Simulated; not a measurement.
# Bands of LaAs

```
La As
1.0
     0.00000    3.09908    3.09908
     3.09908    0.00000    3.09908
     3.09908    3.09908    0.00000
La As
1 1
Direct
  0.00000 0.00000 0.00000
  0.50000 0.50000 0.50000
```

Atoms are numbered in the order listed.

Structure from Materials Project entry mp-708 (possibly hypothetical), not relaxed further.

No spin–orbit coupling, which matters for the heavy atoms here.

Level of theory: DFT, PBEsol, all-electron LAPW, scalar-relativistic.

Sampling and basis: a Γ-centred 10×10×10 k mesh, Fermi–Dirac smearing of 0.05 eV, basis error target 1 meV/atom, no spin polarisation.

Points in fractions of the reciprocal vectors of this cell: Γ (0, 0, 0), X (0.5, 0, 0.5), U (0.625, 0.25, 0.625), K (0.375, 0.375, 0.75), L (0.5, 0.5, 0.5), W (0.5, 0.25, 0.75). The path joins them by straight lines in the order Γ–X–U–K–Γ–L–W–X; legs that retrace an earlier one aren't tabulated. Energies are in eV from the Fermi level.

**Question.** Is there a gap?

**Answer.** None at this level of theory (metallic, semimetallic, or a small gap that the functional closes).

**Question.** List the levels between -14 and 2 eV at the symmetry points.

**Answer.** 
Γ: -9.83, 0.11 (×3), 1.63 (×3)
X: -9.46, -1.15, -0.20 (×2), -0.13
U: -9.16, -1.71, -1.20, -0.96, 1.25
K: -9.16, -1.71, -1.20, -0.96, 1.25
L: -8.58, -3.13, -1.66 (×2)
W: -9.14, -1.71, -1.16 (×2)

Cost: the run behind this (2 atoms in its input) needed 11 s (wall time) on one thread (processor not recorded). The program was a development build.
